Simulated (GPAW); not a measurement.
# AlAs (F-43m) in GPAW: a series of runs, part 2 of 2

GPAW 26.7.0. The steps go on from the part before.

## 5. Band structure, TASK, spin-orbit coupling, no magnetisation

The input, run.py:

```python
import numpy as np
import spglib
from ase import Atoms
from ase.dft.bandgap import bandgap
from ase.io import read, write
from ase.units import GPa
from gpaw import GPAW, PW
from gpaw.spinorbit import soc_eigenstates

atoms = read('AlAs.cif')
cell, positions, numbers = spglib.find_primitive(
    (atoms.cell[:], atoms.get_scaled_positions(), atoms.numbers), symprec=1e-4)
atoms = Atoms(numbers, cell=cell, scaled_positions=positions, pbc=True)

calc = GPAW(mode=PW(600),
            xc='MGGA_X_TASK+LDA_C_PW',
            kpts={'size': (8, 8, 8), 'gamma': True},
            occupations={'name': 'fermi-dirac', 'width': 0.05},
            nbands=11,
            convergence={'density': 1e-05, 'energy': 1e-05},
            maxiter=150,
            txt='gpaw.txt')
atoms.calc = calc
energy = atoms.get_potential_energy()
forces = atoms.get_forces()
stress = atoms.get_stress()
calc.write('gs.gpw')
write('result.traj', atoms)
print(f'Energy: {energy:.6f} eV')
print('Forces (eV/A):')
print(forces.round(4))
print('Stress (GPa):', (stress / GPa).round(3))
print('Fermi level:', round(calc.get_fermi_level(), 4), 'eV')
print(f'Gap: {bandgap(calc)[0]:.4f} eV, direct: {bandgap(calc, direct=True)[0]:.4f} eV')

path = atoms.cell.bandpath('GXWKGLUWLK,UX', npoints=60, eps=1e-4)
bs_calc = calc.fixed_density(kpts=path, symmetry='off', nbands=21,
                             convergence={'bands': 'CBM+6.0', 'eigenstates': 1e-6}, txt='bands.txt')
bs = bs_calc.band_structure()
bs.write('bs.json')
print(f'Gap on the path: {bandgap(bs_calc)[0]:.4f} eV')

soc = soc_eigenstates(bs_calc, theta=54.7, phi=45, ignore_xc_potential=True)
np.savetxt('soc_bands.dat', soc.eigenvalues(), fmt='%.4f')
mesh = soc_eigenstates('gs.gpw', theta=54.7, phi=45, ignore_xc_potential=True)
np.savetxt('soc_mesh.dat', mesh.eigenvalues(), fmt='%.4f')
print('Fermi level with spin-orbit coupling:', round(mesh.fermi_level, 4), 'eV')
```

The input, AlAs.cif:

```cif
data_AlAs
_cell_length_a 5.66080000
_cell_length_b 5.66080000
_cell_length_c 5.66080000
_cell_angle_alpha 90.00000000
_cell_angle_beta 90.00000000
_cell_angle_gamma 90.00000000
_space_group_name_H-M_alt 'F-43m'
_space_group_name_Hall 'F -4 2 3'
_space_group_IT_number 216
loop_
_space_group_symop_operation_xyz
'x,y,z'
'y,-x,-z'
'-x,-y,z'
'-y,x,-z'
'x,-y,-z'
'y,x,z'
'-x,y,-z'
'-y,-x,z'
'z,x,y'
'-z,y,-x'
'z,-x,-y'
'-z,-y,x'
'-z,x,-y'
'z,y,x'
'-z,-x,y'
'z,-y,-x'
'y,z,x'
'-x,-z,y'
'-y,z,-x'
'x,-z,-y'
'-y,-z,x'
'x,z,y'
'y,-z,-x'
'-x,z,-y'
'x,y+1/2,z+1/2'
'y,-x+1/2,-z+1/2'
'-x,-y+1/2,z+1/2'
'-y,x+1/2,-z+1/2'
'x,-y+1/2,-z+1/2'
'y,x+1/2,z+1/2'
'-x,y+1/2,-z+1/2'
'-y,-x+1/2,z+1/2'
'z,x+1/2,y+1/2'
'-z,y+1/2,-x+1/2'
'z,-x+1/2,-y+1/2'
'-z,-y+1/2,x+1/2'
'-z,x+1/2,-y+1/2'
'z,y+1/2,x+1/2'
'-z,-x+1/2,y+1/2'
'z,-y+1/2,-x+1/2'
'y,z+1/2,x+1/2'
'-x,-z+1/2,y+1/2'
'-y,z+1/2,-x+1/2'
'x,-z+1/2,-y+1/2'
'-y,-z+1/2,x+1/2'
'x,z+1/2,y+1/2'
'y,-z+1/2,-x+1/2'
'-x,z+1/2,-y+1/2'
'x+1/2,y,z+1/2'
'y+1/2,-x,-z+1/2'
'-x+1/2,-y,z+1/2'
'-y+1/2,x,-z+1/2'
'x+1/2,-y,-z+1/2'
'y+1/2,x,z+1/2'
'-x+1/2,y,-z+1/2'
'-y+1/2,-x,z+1/2'
'z+1/2,x,y+1/2'
'-z+1/2,y,-x+1/2'
'z+1/2,-x,-y+1/2'
'-z+1/2,-y,x+1/2'
'-z+1/2,x,-y+1/2'
'z+1/2,y,x+1/2'
'-z+1/2,-x,y+1/2'
'z+1/2,-y,-x+1/2'
'y+1/2,z,x+1/2'
'-x+1/2,-z,y+1/2'
'-y+1/2,z,-x+1/2'
'x+1/2,-z,-y+1/2'
'-y+1/2,-z,x+1/2'
'x+1/2,z,y+1/2'
'y+1/2,-z,-x+1/2'
'-x+1/2,z,-y+1/2'
'x+1/2,y+1/2,z'
'y+1/2,-x+1/2,-z'
'-x+1/2,-y+1/2,z'
'-y+1/2,x+1/2,-z'
'x+1/2,-y+1/2,-z'
'y+1/2,x+1/2,z'
'-x+1/2,y+1/2,-z'
'-y+1/2,-x+1/2,z'
'z+1/2,x+1/2,y'
'-z+1/2,y+1/2,-x'
'z+1/2,-x+1/2,-y'
'-z+1/2,-y+1/2,x'
'-z+1/2,x+1/2,-y'
'z+1/2,y+1/2,x'
'-z+1/2,-x+1/2,y'
'z+1/2,-y+1/2,-x'
'y+1/2,z+1/2,x'
'-x+1/2,-z+1/2,y'
'-y+1/2,z+1/2,-x'
'x+1/2,-z+1/2,-y'
'-y+1/2,-z+1/2,x'
'x+1/2,z+1/2,y'
'y+1/2,-z+1/2,-x'
'-x+1/2,z+1/2,-y'
loop_
_atom_site_label
_atom_site_type_symbol
_atom_site_symmetry_multiplicity
_atom_site_Wyckoff_symbol
_atom_site_fract_x
_atom_site_fract_y
_atom_site_fract_z
_atom_site_occupancy
As1 As 4 c 0.2500000000 0.2500000000 0.2500000000 1
Al1 Al 4 a 0.0000000000 0.0000000000 0.0000000000 1
```

Run with:

```sh
OMP_NUM_THREADS=1 python run.py
```

The run converged. Its results:

- Free energy: 1.5261 eV
- Pressure: 4.6 GPa
- Band gap on the k mesh: 2.33 eV, indirect (least direct gap 3.72 eV)
- Band gap along the path: 2.33 eV, indirect (least direct gap 3.72 eV)

Levels at the corners of the path, in eV from the valence-band top:
```csv
point,band 5,band 6,band 7,band 8,band 9,band 10,band 11,band 12
Γ,0.00,0.00,0.00,0.00,3.72,3.72,5.25,5.25
X,-2.53,-2.53,-2.40,-2.40,2.33,2.33,3.39,3.39
W,-3.58,-3.45,-3.08,-3.08,5.38,5.38,6.89,7.00
K,-3.79,-3.70,-2.06,-2.05,3.24,3.25,6.19,6.24
Γ,0.00,0.00,0.00,0.00,3.72,3.72,5.25,5.25
L,-1.08,-1.08,-0.91,-0.91,3.48,3.48,5.66,5.66
U,-3.79,-3.70,-2.06,-2.05,3.24,3.25,6.19,6.24
W,-3.58,-3.45,-3.08,-3.08,5.38,5.38,6.89,7.00
L,-1.08,-1.08,-0.91,-0.91,3.48,3.48,5.66,5.66
K,-3.79,-3.70,-2.06,-2.05,3.24,3.25,6.19,6.24
U,-3.79,-3.70,-2.06,-2.05,3.24,3.25,6.19,6.24
X,-2.53,-2.53,-2.40,-2.40,2.33,2.33,3.39,3.39
```

Caveat: spin-orbit coupling was added after a scalar SCF, so levels and gaps hold it while energy, forces, pressure and moments don't; this program's spin-orbit splittings come out too wide for heavy elements; the PAW data sets were made with another functional, which shifts forces and pressure a little.

## 6. Summary

| task | level | potentials or basis | spin | k mesh | cutoff (eV) | smearing | response ecut | response k mesh | response bands | kernels | coarser k mesh | gap on the mesh (eV) |
| --- | --- | --- | --- | --- | --- | --- | --- | --- | --- | --- | --- | --- |
| dielectric tensor | PBE | GPAW PAW data sets (gpaw-data 1.2.1), pw | off | 7 × 7 × 7 | 450 | fermi-dirac 0.001 eV | 80 eV | 20 × 20 × 20 | 24 | ["RPA", "Bootstrap", "ALDA"] | 14 × 14 × 14 | 1.54 |
| equation of state | PBEsol+D3(BJ) | PAW data sets generated in the run's folder for this functional, pw | off | 8 × 8 × 8 | 600 | fermi-dirac 0.05 eV | - | - | - | - | - | - |
| band structure | optB88-vdW | GPAW PAW data sets (gpaw-data 1.2.1), pw | SOC, no magnetisation | 8 × 8 × 8 | 600 | fermi-dirac 0.05 eV | - | - | - | - | - | 1.42 |
| band structure | TASK | GPAW PAW data sets (gpaw-data 1.2.1), pw | SOC, no magnetisation | 8 × 8 × 8 | 600 | fermi-dirac 0.05 eV | - | - | - | - | - | 2.33 |

Alike in all rows: cell as given.

Caveats: spin-orbit coupling was added after a scalar SCF, so levels and gaps hold it while energy, forces, pressure and moments don't (some runs); this program's spin-orbit splittings come out too wide for heavy elements (some runs); the PAW data sets were made with another functional, which shifts forces and pressure a little (some runs); the long-wavelength limit can be off by a per cent or two (some runs).

Absolute energies hang on the potentials; compare differences alone.

## 7. Comparison with measurements

Step 2. Measured high-frequency dielectric constant of AlAs: 8.16 (a printed reference work, textbook). This calculation gives 8.51 (+4.3 %).
